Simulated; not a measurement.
# Silicon, diamond under r²SCAN: how the Fermi-Dirac smearing moves the result

A convergence test of the Fermi-Dirac smearing width. The geometry was relaxed under r²SCAN beforehand and stays fixed; 7 values are run, from 0.01 to 1.0 eV. Wanted are the values from which on the energy stays within 10 and 1 meV/atom, and the pressure within 0.5 GPa, of the narrowest run. Within the series other settings stay, but some runs also write fields, which adds to their time. Spin polarisation is left out.

Program: an electronic-structure code. Level of theory: DFT r²SCAN, plane waves with PAW, scalar-relativistic. These are calculated values, not measurements.

1 further run of the same task is left out (set aside as unsound or not needed).

**What is known from experiment.**

Silicon, diamond-cubic phase (Si-I, Fd-3m): measured properties

Q: What are the lattice dimensions?
A: X-ray diffraction at room temperature on 99.999% pure silicon compressed in helium gives a zero-pressure volume of 20.021 ± 0.001 Å³ per atom from a Vinet fit [2]. A Birch–Murnaghan fit to the same data gives about 0.01 Å³ less [2], so the choice of equation outweighs the quoted error. EXAFS on a reference crystal gives a Si–Si distance of 2.355 ± 0.003 Å [8]. A static calculation omits zero-point expansion, which enlarges the volume by roughly 0.5%; thermal expansion up to room temperature adds much less.

Q: How stiff is the crystal?
A: Phonon imaging of an undoped [100] platelet at ambient conditions gives C₁₁ = 165.7, C₁₂ = 63.9 and C₄₄ = 79.5 GPa, from a fit that leaves out the undetected fast transverse mode [6]. At 7.75 GPa the constants are 196.9, 104 and 80 GPa [6]. The ambient set implies a bulk modulus near 98 GPa, the usual value. The Vinet fit gives 101.5 ± 0.3 GPa with a pressure derivative of 3.43 ± 0.05 [2]; this derivative is unusually low (about 4.2 is usual), and since the two parameters are correlated, they are best used together. For the third-order combination C₁₁₁ + 2C₁₁₂, phonon imaging gives −1860 GPa, beside −1854 and −1729 GPa quoted from earlier experiments [6].

Q: What is the band gap?
A: The indirect optical gap is 1.1230 ± 0.0023 eV at 293 K, measured by transmittance on a non-irradiated, high-resistivity phosphorus-doped crystal [1]. It is the intercept of a straight line fitted to the square root of the absorption coefficient between 1.2 and 1.3 eV [1], so it still contains phonon and exciton energies. Electron–phonon coupling places the gap below that of a static lattice: zero-point motion lowers it by roughly 0.06 eV, and warming to room temperature by roughly another 0.05 eV.

Q: What other spectroscopic values are there?
A: Second-derivative ellipsometry at room temperature places the E₁ and E₂ critical points at 3.4 and 4.3 eV; the silicon wafer lay under a suboxide layer, and the source assigns both features to the wafer [4]. The refractive index, derived from reflectance, is 3.476 ± 0.014 at 1543 nm and 3.441 ± 0.025 at 2140 nm [3]. At 2504 and 3011 nm it is 3.31 and 3.30, each ± 0.16 [3]; this apparent drop lies within the error and should not be read as dispersion. The Raman line of a silicon substrate beneath ReS₂ lies at 520.7 cm⁻¹ at room temperature [5]. In photoemission from clean p-type Si(100), the Si 2p level lies 98.90 ± 0.05 eV below the valence-band edge, which was found by linear extrapolation [7].

Q: Up to what pressure does this phase persist?
A: On compression in helium at room temperature, diffraction peaks of the β-tin and Imma phases appear at 13.1 GPa, alongside those of the diamond phase [2]. This is an onset on loading, and the equilibrium transition pressure may be lower.

Sources

[1] "Influence of radiation damage on the absorption of near-infrared light in silicon" (2019, arXiv:1905.03874)
[2] "Quasi-hydrostatic equation of state of silicon up to 1 megabar at ambient temperature" (2019, doi:10.1038/s41598-019-51931-1)
[3] "Tunable Optical Coherence Tomography in the Infrared Range Using Visible Photons" (2017, arXiv:1710.02343)
[4] "Investigation of physical and electrical properties of a suboxide layer at Si/Si-hexafluoride interface" (2024, doi:10.1038/s41598-024-63377-1)
[5] "Raman vibrational spectra of bulk to monolayer ReS2 with lower symmetry" (2015, arXiv:1502.02835)
[6] "Equation of State, Stability, Anisotropy and Nonlinear Elasticity of Diamond-Cubic (ZB) Silicon by Phonon Imaging at High Pressure" (2010, arXiv:1007.2730)
[7] "Effects of Annealing Ambient on the Characteristics of LaAlO3 Films Grown by Atomic Layer Deposition" (2017, doi:10.1186/s11671-017-1889-z)
[8] "High resolution scanning tunnelling microscopy and extended x-ray-absorption fine structure study of the (533) silicide structure on Cu(001)" (2013, arXiv:1308.2076)

The runs below aren't set against these values.

## (1) Starting point

Symmetry: Fd-3m, No. 227, cubic system. The conventional cell has a = 5.445 Å, b = 5.445 Å, c = 5.445 Å, α = 90.00°, β = 90.00°, γ = 90.00°. Si (site symmetry -43m) is surrounded by 4 Si at 2.36 Å.

Coordinates:

```
CELL_PARAMETERS angstrom
0.00000 2.72273 2.72273
2.72273 0.00000 2.72273
2.72273 2.72273 0.00000
ATOMIC_POSITIONS crystal
Si 0.50000 0.50000 0.50000
Si 0.75000 0.75000 0.75000
```

## (2) With a width of 0.01 eV

The run at 0.01 eV.

The input, input.yaml:

```yaml
crystal:
  lattice:
    - [0.0, 2.722727738, 2.722727738]
    - [2.722727738, 0.0, 2.722727738]
    - [2.722727738, 2.722727738, 0.0]
  atoms:
    - { symbol: Si, position: [0.5, 0.5, 0.5] }
    - { symbol: Si, position: [0.75, 0.75, 0.75] }
hamiltonian:
  xc: r2scan
  pseudopotentials:
    kind: paw
    paw:
      Si: "pseudopotentials/Si.paw"
basis:
  ecutwfc: 500
  fft_grid_basis: typed
kpoints:
  mp_grid: { grid: [10, 10, 10], shift: [0, 0, 0] }
magnetization:
  spin_polarized: false
scf:
  occupations: { method: fermi_dirac, width: 0.01 }
  lower_state_search: "off"
output:
  stress: true
```

The run is started by

```
$ dft run input.yaml --threads 2 --pin off --max-ram 5120MiB --backend cpu --events-out ev --progress --plain --runs-dir out
```

Log (excerpt; [...] marks lines left out):

```text
Warning: RAYON_NUM_THREADS=2 ignored (pool sized by the plan → 2); use --threads N
[...]
Pseudopotentials: kind: paw
Pseudopotential: Si, paw, valence charge 4, recommended cutoff 500 eV (meta_gga), <dir>
Functional definition: r2SCAN
[...]
Crystal: 2 atoms, lattice volume = 40.369 Å³
Basis set: ecut = 500 eV, 965 PW (Γ), exchange–correlation on 120×120×120 points (64 copies of the dense FFT grid, shifted against one another)
Bands: 8, of which v1, the nominal top of the filled ones, is band 4 counted from 1 (3 counted from 0)
Symmetry: 48 space group operations
Space group: Fd-3m (ITA 227), of the structure as read, at distance tolerance 3.4e-5 Å
k-points: 47 of 1000
[...]
SCF iter   1: F=-1278.131817 eV  HF=-1278.117820 eV  |F-HF|=1.40e-2  |Δ(HF+E_count)|=         —  Δρ=3.12e-3  dr2=3.08e-3  dr2_τ=1.21e-2  ethr=1.77e-3  ⟨swp⟩=6.1  Hψ=3467  notcnv=0
[...]
SCF iter   6: F=-1278.132806 eV  HF=-1278.132806 eV  |F-HF|=1.31e-10  |Δ(HF+E_count)|=   1.39e-8  Δρ=1.03e-6  dr2=2.20e-10  dr2_τ=1.23e-12  ethr=2.15e-10  ⟨swp⟩=2.0  Hψ=1306  notcnv=0
[...]
SCF converged after 6 iterations
Free energy (F): -1278.132806 eV
[...]
E sigma→0 (E₀):  -1278.132806 eV
Fermi energy:    6.455181 eV
[...]
--- Stress (GPa, compression-positive) ---
       -0.065083      -0.000000      -0.000000
       -0.000000      -0.065083      -0.000000
       -0.000000      -0.000000      -0.065083
  P = ⅓ Tr σ = -0.0651 GPa (-0.651 kbar)
```

Wall time 0.76 s (2 threads of Intel Xeon 6975P-C (Granite Rapids), shared host); peak memory 0.47 GiB.

## (3) With a width of 0.03 eV

The run at 0.03 eV.

Changes to input.yaml since step 2:

```diff
@@ -22,3 +22,3 @@
 scf:
-  occupations: { method: fermi_dirac, width: 0.01 }
+  occupations: { method: fermi_dirac, width: 0.03 }
   lower_state_search: "off"
@@ -26 +26,5 @@
   stress: true
+  write_density: true
+  write_potential: true
+  elf: true
+  volumetric_format: npy
```

The run is started by

```
$ dft run input.yaml --threads 2 --pin off --max-ram 5120MiB --backend cpu --events-out ev --progress --plain --runs-dir out
```

Log (excerpt; [...] marks lines left out):

```text
Warning: RAYON_NUM_THREADS=2 ignored (pool sized by the plan → 2); use --threads N
[...]
[... 3 set-up lines as earlier in the session ...]
[...]
Crystal: 2 atoms, lattice volume = 40.369 Å³
Basis set: ecut = 500 eV, 965 PW (Γ), exchange–correlation on 120×120×120 points (64 copies of the dense FFT grid, shifted against one another)
Bands: 8, of which v1, the nominal top of the filled ones, is band 4 counted from 1 (3 counted from 0)
[... 2 set-up lines as earlier in the session ...]
k-points: 47 of 1000
[...]
SCF iter   1: F=-1278.131818 eV  HF=-1278.117821 eV  |F-HF|=1.40e-2  |Δ(HF+E_count)|=         —  Δρ=3.12e-3  dr2=3.08e-3  dr2_τ=1.21e-2  ethr=1.77e-3  ⟨swp⟩=6.1  Hψ=3465  notcnv=0
[...]
SCF iter   6: F=-1278.132806 eV  HF=-1278.132806 eV  |F-HF|=1.30e-10  |Δ(HF+E_count)|=   1.41e-8  Δρ=1.02e-6  dr2=2.16e-10  dr2_τ=1.20e-12  ethr=2.17e-10  ⟨swp⟩=5.3  Hψ=1932  notcnv=0
[...]
SCF converged after 6 iterations
Free energy (F): -1278.132806 eV
[...]
E sigma→0 (E₀):  -1278.132806 eV
Entropy (-TS):   -0.000000 eV (-0.000 meV/atom)
Fermi energy:    6.448284 eV
[...]
--- Stress (GPa, compression-positive) ---
       -0.065083      -0.000000      -0.000000
       -0.000000      -0.065083       0.000000
        0.000000      -0.000000      -0.065083
  P = ⅓ Tr σ = -0.0651 GPa (-0.651 kbar)
--- Band table (eV; the first three rows and the last of 47) ---
  k-point 0: bands = ["-6.4092", "6.0691", "6.0691", "6.0691", "8.8081", "8.8081", "8.8081", "9.9478"]
[...]
```

It took 0.92 s on 2 threads of Intel Xeon 6975P-C (Granite Rapids), shared host; peak memory 0.47 GiB.

## (4) With a width of 0.1 eV

The run at 0.1 eV.

Changes to input.yaml since step 3:

```diff
@@ -22,3 +22,3 @@
 scf:
-  occupations: { method: fermi_dirac, width: 0.03 }
+  occupations: { method: fermi_dirac, width: 0.1 }
   lower_state_search: "off"
@@ -26,5 +26 @@
   stress: true
-  write_density: true
-  write_potential: true
-  elf: true
-  volumetric_format: npy
```

The run is started by

```
$ dft run input.yaml --threads 2 --pin off --max-ram 5120MiB --backend cpu --events-out ev --progress --plain --runs-dir out
```

Log (excerpt; [...] marks lines left out):

```text
Warning: RAYON_NUM_THREADS=2 ignored (pool sized by the plan → 2); use --threads N
[...]
[... 3 set-up lines as earlier in the session ...]
[...]
Crystal: 2 atoms, lattice volume = 40.369 Å³
Basis set: ecut = 500 eV, 965 PW (Γ), exchange–correlation on 120×120×120 points (64 copies of the dense FFT grid, shifted against one another)
Bands: 8, of which v1, the nominal top of the filled ones, is band 4 counted from 1 (3 counted from 0)
[... 2 set-up lines as earlier in the session ...]
k-points: 47 of 1000
[...]
SCF iter   1: F=-1278.131904 eV  HF=-1278.117916 eV  |F-HF|=1.40e-2  |Δ(HF+E_count)|=         —  Δρ=3.12e-3  dr2=3.09e-3  dr2_τ=1.21e-2  ethr=1.77e-3  ⟨swp⟩=5.8  Hψ=3360  notcnv=0
[...]
SCF iter   6: F=-1278.132874 eV  HF=-1278.132874 eV  |F-HF|=8.84e-11  |Δ(HF+E_count)|=   1.55e-8  Δρ=8.47e-7  dr2=1.50e-10  dr2_τ=7.22e-13  ethr=2.43e-10  ⟨swp⟩=2.0  Hψ=1315  notcnv=0
[...]
SCF converged after 6 iterations
Free energy (F): -1278.132874 eV
[...]
E sigma→0 (E₀):  -1278.132670 eV
Entropy (-TS):   -0.000408 eV (-0.204 meV/atom)
Fermi energy:    6.439510 eV
[...]
--- Stress (GPa, compression-positive) ---
       -0.067212      -0.000000       0.000000
       -0.000000      -0.067212       0.000000
       -0.000000      -0.000000      -0.067212
  P = ⅓ Tr σ = -0.0672 GPa (-0.672 kbar)
```

It took 0.82 s on 2 threads of Intel Xeon 6975P-C (Granite Rapids), shared host; peak memory 0.47 GiB.

## (5) With a width of 0.2 eV

The run at 0.2 eV.

Changes to input.yaml since step 4:

```diff
@@ -22,3 +22,3 @@
 scf:
-  occupations: { method: fermi_dirac, width: 0.1 }
+  occupations: { method: fermi_dirac, width: 0.2 }
   lower_state_search: "off"
```

The run is started by

```
$ dft run input.yaml --threads 2 --pin off --max-ram 5120MiB --backend cpu --events-out ev --progress --plain --runs-dir out
```

Log (excerpt; [...] marks lines left out):

```text
Warning: RAYON_NUM_THREADS=2 ignored (pool sized by the plan → 2); use --threads N
[...]
[... 3 set-up lines as earlier in the session ...]
[...]
Crystal: 2 atoms, lattice volume = 40.369 Å³
Basis set: ecut = 500 eV, 965 PW (Γ), exchange–correlation on 120×120×120 points (64 copies of the dense FFT grid, shifted against one another)
Bands: 8, of which v1, the nominal top of the filled ones, is band 4 counted from 1 (3 counted from 0)
[... 2 set-up lines as earlier in the session ...]
k-points: 47 of 1000
[...]
SCF iter   1: F=-1278.134075 eV  HF=-1278.120267 eV  |F-HF|=1.38e-2  |Δ(HF+E_count)|=         —  Δρ=3.10e-3  dr2=3.20e-3  dr2_τ=1.21e-2  ethr=1.77e-3  ⟨swp⟩=5.3  Hψ=3195  notcnv=0
[...]
SCF iter   6: F=-1278.135044 eV  HF=-1278.135044 eV  |F-HF|=6.28e-11  |Δ(HF+E_count)|=   1.22e-8  Δρ=7.00e-7  dr2=1.03e-10  dr2_τ=5.73e-13  ethr=1.94e-10  ⟨swp⟩=2.0  Hψ=1312  notcnv=0
[...]
SCF converged after 6 iterations
Free energy (F): -1278.135044 eV
[...]
E sigma→0 (E₀):  -1278.130209 eV
Entropy (-TS):   -0.009670 eV (-4.835 meV/atom)
Fermi energy:    6.429055 eV
[...]
--- Stress (GPa, compression-positive) ---
       -0.093342       0.000000      -0.000000
        0.000000      -0.093342      -0.000000
       -0.000000       0.000000      -0.093342
  P = ⅓ Tr σ = -0.0933 GPa (-0.933 kbar)
```

Wall time 0.79 s (2 threads of Intel Xeon 6975P-C (Granite Rapids), shared host); peak memory 0.46 GiB.

## (6) With a width of 0.3 eV

The run at 0.3 eV.

Changes to input.yaml since step 5:

```diff
@@ -22,3 +22,3 @@
 scf:
-  occupations: { method: fermi_dirac, width: 0.2 }
+  occupations: { method: fermi_dirac, width: 0.3 }
   lower_state_search: "off"
@@ -26 +26,5 @@
   stress: true
+  write_density: true
+  write_potential: true
+  elf: true
+  volumetric_format: npy
```

The run is started by

```
$ dft run input.yaml --threads 2 --pin off --max-ram 5120MiB --backend cpu --events-out ev --progress --plain --runs-dir out
```

Log (excerpt; [...] marks lines left out):

```text
Warning: RAYON_NUM_THREADS=2 ignored (pool sized by the plan → 2); use --threads N
band count auto-derived: 9 (N_el = 8.0; filled up to band 4; 8 by the electrons, moments and atoms)
[...]
[... 3 set-up lines as earlier in the session ...]
[...]
Crystal: 2 atoms, lattice volume = 40.369 Å³
Basis set: ecut = 500 eV, 965 PW (Γ), exchange–correlation on 120×120×120 points (64 copies of the dense FFT grid, shifted against one another)
Bands: 9, of which v1, the nominal top of the filled ones, is band 4 counted from 1 (3 counted from 0)
[... 2 set-up lines as earlier in the session ...]
k-points: 47 of 1000
[...]
SCF iter   1: F=-1278.143446 eV  HF=-1278.130117 eV  |F-HF|=1.33e-2  |Δ(HF+E_count)|=         —  Δρ=3.07e-3  dr2=3.56e-3  dr2_τ=1.19e-2  ethr=1.77e-3  ⟨swp⟩=5.2  Hψ=3340  notcnv=0
[...]
SCF iter   6: F=-1278.144547 eV  HF=-1278.144547 eV  |F-HF|=1.91e-10  |Δ(HF+E_count)|=   1.40e-8  Δρ=1.14e-6  dr2=2.69e-10  dr2_τ=2.09e-12  ethr=1.48e-10  ⟨swp⟩=5.4  Hψ=2289  notcnv=0
[...]
SCF converged after 6 iterations
Free energy (F): -1278.144547 eV
[...]
E sigma→0 (E₀):  -1278.121639 eV
Entropy (-TS):   -0.045817 eV (-22.908 meV/atom)
Fermi energy:    6.418012 eV
[...]
--- Stress (GPa, compression-positive) ---
       -0.128822       0.000000      -0.000000
        0.000000      -0.128822      -0.000000
        0.000000       0.000000      -0.128822
  P = ⅓ Tr σ = -0.1288 GPa (-1.288 kbar)
--- Band table (eV; the first three rows and the last of 47) ---
  k-point 0: bands = ["-6.4169", "6.0604", "6.0604", "6.0604", "8.8022", "8.8022", "8.8022", "9.9381", "14.1625"]
[...]
```

Wall time 1 s (2 threads of Intel Xeon 6975P-C (Granite Rapids), shared host); peak memory 0.47 GiB.

## (7) With a width of 0.6 eV

The run at 0.6 eV.

Changes to input.yaml since step 6:

```diff
@@ -22,3 +22,3 @@
 scf:
-  occupations: { method: fermi_dirac, width: 0.3 }
+  occupations: { method: fermi_dirac, width: 0.6 }
   lower_state_search: "off"
@@ -26,5 +26 @@
   stress: true
-  write_density: true
-  write_potential: true
-  elf: true
-  volumetric_format: npy
```

The run is started by

```
$ dft run input.yaml --threads 2 --pin off --max-ram 5120MiB --backend cpu --events-out ev --progress --plain --runs-dir out
```

Log (excerpt; [...] marks lines left out):

```text
Warning: RAYON_NUM_THREADS=2 ignored (pool sized by the plan → 2); use --threads N
band count auto-derived: 10 (N_el = 8.0; filled up to band 4; 8 by the electrons, moments and atoms)
[...]
[... 3 set-up lines as earlier in the session ...]
[...]
Crystal: 2 atoms, lattice volume = 40.369 Å³
Basis set: ecut = 500 eV, 965 PW (Γ), exchange–correlation on 120×120×120 points (64 copies of the dense FFT grid, shifted against one another)
Bands: 10, of which v1, the nominal top of the filled ones, is band 4 counted from 1 (3 counted from 0)
[... 2 set-up lines as earlier in the session ...]
k-points: 47 of 1000
[...]
SCF iter   1: F=-1278.279081 eV  HF=-1278.268949 eV  |F-HF|=1.01e-2  |Δ(HF+E_count)|=         —  Δρ=3.54e-3  dr2=7.88e-3  dr2_τ=1.14e-2  ethr=1.77e-3  ⟨swp⟩=5.1  Hψ=3444  notcnv=0
[...]
SCF iter   6: F=-1278.280770 eV  HF=-1278.280770 eV  |F-HF|=3.92e-10  |Δ(HF+E_count)|=   1.54e-8  Δρ=2.42e-6  dr2=1.30e-9  dr2_τ=1.25e-11  ethr=2.90e-10  ⟨swp⟩=2.0  Hψ=1674  notcnv=0
[...]
SCF converged after 6 iterations
Free energy (F): -1278.280770 eV
[...]
E sigma→0 (E₀):  -1278.029827 eV
Entropy (-TS):   -0.501886 eV (-250.943 meV/atom)
Fermi energy:    6.382272 eV
[...]
--- Stress (GPa, compression-positive) ---
        0.165906       0.000000       0.000000
       -0.000000       0.165906       0.000000
       -0.000000       0.000000       0.165906
  P = ⅓ Tr σ = 0.1659 GPa (1.659 kbar)
```

Run time: 0.84 s. Hardware: 2 threads of Intel Xeon 6975P-C (Granite Rapids), shared host; peak memory 0.47 GiB.

## (8) With a width of 1.0 eV

The run at 1.0 eV.

Changes to input.yaml since step 7:

```diff
@@ -22,3 +22,3 @@
 scf:
-  occupations: { method: fermi_dirac, width: 0.6 }
+  occupations: { method: fermi_dirac, width: 1.0 }
   lower_state_search: "off"
@@ -26 +26,5 @@
   stress: true
+  write_density: true
+  write_potential: true
+  elf: true
+  volumetric_format: npy
```

The run is started by

```
$ dft run input.yaml --threads 2 --pin off --max-ram 5120MiB --backend cpu --events-out ev --progress --plain --runs-dir out
```

Log (excerpt; [...] marks lines left out):

```text
Warning: RAYON_NUM_THREADS=2 ignored (pool sized by the plan → 2); use --threads N
band count auto-derived: 12 (N_el = 8.0; filled up to band 4; 8 by the electrons, moments and atoms)
[...]
[... 3 set-up lines as earlier in the session ...]
[...]
Crystal: 2 atoms, lattice volume = 40.369 Å³
Basis set: ecut = 500 eV, 965 PW (Γ), exchange–correlation on 120×120×120 points (64 copies of the dense FFT grid, shifted against one another)
Bands: 12, of which v1, the nominal top of the filled ones, is band 4 counted from 1 (3 counted from 0)
[... 2 set-up lines as earlier in the session ...]
k-points: 47 of 1000
[...]
SCF iter   1: F=-1278.872805 eV  HF=-1278.871444 eV  |F-HF|=1.36e-3  |Δ(HF+E_count)|=         —  Δρ=6.16e-3  dr2=2.59e-2  dr2_τ=1.08e-2  ethr=1.77e-3  ⟨swp⟩=5.0  Hψ=3786  notcnv=0
[...]
SCF iter   6: F=-1278.876954 eV  HF=-1278.876954 eV  |F-HF|=7.12e-11  |Δ(HF+E_count)|=   8.81e-9  Δρ=1.22e-6  dr2=3.41e-10  dr2_τ=2.75e-12  ethr=1.61e-10  ⟨swp⟩=5.5  Hψ=3633  notcnv=0
[...]
SCF converged after 6 iterations
Free energy (F): -1278.876954 eV
[...]
E sigma→0 (E₀):  -1277.788520 eV
Entropy (-TS):   -2.176867 eV (-1088.434 meV/atom)
Fermi energy:    6.308827 eV
[...]
--- Stress (GPa, compression-positive) ---
        2.117176      -0.000000      -0.000000
        0.000000       2.117176       0.000000
        0.000000      -0.000000       2.117176
  P = ⅓ Tr σ = 2.1172 GPa (21.172 kbar)
--- Band table (eV; the first three rows and the last of 47) ---
  k-point 0: bands = ["-6.4986", "5.9665", "5.9665", "5.9665", "8.7377", "8.7377", "8.7377", "9.8325", "14.1222", "14.1222", "14.7135", "18.0323"]
[...]
```

Run time: 1.1 s. Hardware: 2 threads of Intel Xeon 6975P-C (Granite Rapids), shared host; peak memory 0.47 GiB.

## (9) The series

Energies count from the run at 0.01 eV.

| smearing (eV) | F (meV/atom) | E(σ → 0) (meV/atom) | P (GPa) | SCF cycles | CPU time |
| --- | --- | --- | --- | --- | --- |
| 0.01 | 0.00 | 0.00 | -0.07 | 6 | 1.4 s |
| 0.03 | 0.00 | 0.00 | -0.07 | 6 | 1.7 s |
| 0.1 | -0.03 | 0.07 | -0.07 | 6 | 1.5 s |
| 0.2 | -1.12 | 1.30 | -0.09 | 6 | 1.4 s |
| 0.3 | -5.87 | 5.58 | -0.13 | 6 | 1.8 s |
| 0.6 | -73.98 | 51.49 | 0.17 | 6 | 1.5 s |
| 1.0 | -372.07 | 172.14 | 2.12 | 6 | 2 s |

## (10) Results

```
                                    quantity         value
E(σ → 0) stays within 10 meV/atom of 0.01 eV  up to 0.3 eV
            E(σ → 0) stays within 1 meV/atom  up to 0.1 eV
               pressure stays within 0.5 GPa  up to 0.6 eV
                         pressure at 0.01 eV     -0.07 GPa
```

**Reading.** The far end, 1.0 eV, lies +172.1 meV/atom and +2.2 GPa from the yardstick. Over the range F shifts by -372.1 meV/atom, while E(σ → 0) shifts by +172.1. While the width stays far under the gap, it changes nothing.
